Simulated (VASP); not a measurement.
Crystal: ZrP2O7.

```
CELL_PARAMETERS angstrom
8.45708 0.00000 0.00000
0.00000 8.45708 0.00000
0.00000 0.00000 8.45708
ATOMIC_POSITIONS crystal
Zr 0.00000 0.50000 0.50000
Zr 0.50000 0.50000 0.00000
Zr 0.50000 0.00000 0.50000
Zr 0.00000 0.00000 0.00000
P 0.39300 0.10700 0.89300
P 0.10700 0.89300 0.39300
P 0.89300 0.39300 0.10700
P 0.60700 0.60700 0.60700
P 0.60700 0.89300 0.10700
P 0.89300 0.10700 0.60700
P 0.10700 0.60700 0.89300
P 0.39300 0.39300 0.39300
O 0.50000 0.00000 0.00000
O 0.00000 0.00000 0.50000
O 0.00000 0.50000 0.00000
O 0.50000 0.50000 0.50000
O 0.94257 0.22449 0.07756
O 0.44257 0.27551 0.92244
O 0.05743 0.72449 0.42244
O 0.27551 0.92244 0.44257
O 0.42244 0.05743 0.72449
O 0.92244 0.44257 0.27551
O 0.22449 0.07756 0.94257
O 0.07756 0.94257 0.22449
O 0.44257 0.22449 0.42244
O 0.42244 0.44257 0.22449
O 0.22449 0.42244 0.44257
O 0.27551 0.57756 0.94257
O 0.92244 0.05743 0.77551
O 0.77551 0.92244 0.05743
O 0.07756 0.55743 0.72449
O 0.57756 0.94257 0.27551
O 0.72449 0.07756 0.55743
O 0.94257 0.27551 0.57756
O 0.55743 0.72449 0.07756
O 0.05743 0.77551 0.92244
O 0.55743 0.77551 0.57756
O 0.57756 0.55743 0.77551
O 0.77551 0.57756 0.55743
O 0.72449 0.42244 0.05743
```

The cell is a database's computed one.

- Program: VASP 6.6.1
- Task: relaxation of cell and atoms
- Functional: LDA
- Potentials or basis: VASP PAW LDA potentials, release 64 (Zr_sv, P, O)
- Cutoff: 600 eV
- k mesh: 4 × 4 × 4
- Occupations: gaussian, width 0.03 eV
- Spin: no spin polarisation

At the start: pressure -2.4 GPa; volume 15.12 Å³/atom.

Problem. Where does the relaxation end?

Solution. Over 14 steps the energy falls by 3.1 meV/atom and the volume is 14.85 Å³/atom (-1.8 %); space group Pa-3 (No. 205, to 0.05 Å).

The path:
```csv
step,energy change (eV),largest force (eV/Å),pressure (GPa),volume (Å³)
1,0.0000,0.3717,-2.35,604.87
2,0.0010,0.7052,2.00,585.63
3,-0.1153,0.3367,-0.28,595.09
4,-0.0850,0.6238,1.06,591.19
5,-0.1223,0.0457,0.12,593.94
6,-0.1223,0.0477,0.12,593.91
7,-0.1227,0.0582,-0.16,594.41
8,-0.1232,0.0294,-0.03,594.20
9,-0.1238,0.0214,-0.03,594.14
10,-0.1244,0.0114,-0.02,594.05
11,-0.1244,0.0147,0.00,593.88
12,-0.1246,0.0120,-0.01,593.96
13,-0.1245,0.0387,0.00,593.85
14,-0.1246,0.0042,-0.01,593.93
```

Final structure:
```xyz
40
Lattice="8.4058 0.0000 0.0000 0.0000 8.4058 0.0000 0.0000 0.0000 8.4058" Properties=species:S:1:pos:R:3 pbc="T T T"
Zr    0.0000    4.2029    4.2029
Zr    4.2029    4.2029    0.0000
Zr    4.2029    0.0000    4.2029
Zr    0.0000    0.0000    0.0000
P     3.3002    0.9027    7.5031
P     0.9027    7.5031    3.3002
P     7.5031    3.3002    0.9027
P     5.1056    5.1056    5.1056
P     5.1056    7.5031    0.9027
P     7.5031    0.9027    5.1056
P     0.9027    5.1056    7.5031
P     3.3002    3.3002    3.3002
O     4.2029    0.0000    0.0000
O     0.0000    0.0000    4.2029
O     0.0000    4.2029    0.0000
O     4.2029    4.2029    4.2029
O     7.9219    1.8764    0.6514
O     3.7190    2.3265    7.7544
O     0.4839    6.0793    3.5515
O     2.3265    7.7544    3.7190
O     3.5515    0.4839    6.0793
O     7.7544    3.7190    2.3265
O     1.8764    0.6514    7.9219
O     0.6514    7.9219    1.8764
O     3.7190    1.8764    3.5515
O     3.5515    3.7190    1.8764
O     1.8764    3.5515    3.7190
O     2.3265    4.8543    7.9219
O     7.7544    0.4839    6.5294
O     6.5294    7.7544    0.4839
O     0.6514    4.6868    6.0793
O     4.8543    7.9219    2.3265
O     6.0793    0.6514    4.6868
O     7.9219    2.3265    4.8543
O     4.6868    6.0793    0.6514
O     0.4839    6.5294    7.7544
O     4.6868    6.5294    4.8543
O     4.8543    4.6868    6.5294
O     6.5294    4.8543    4.6868
O     6.0793    3.5515    0.4839
```

The LDA cell relaxation behind this (40 atoms in its input) took 53 min on 8 MPI ranks of Intel Xeon Platinum 8488C (Sapphire Rapids). Launch command: `mpirun -np 8 vasp_std > vasp.out`. The host was shared with other jobs, which can slow a run.
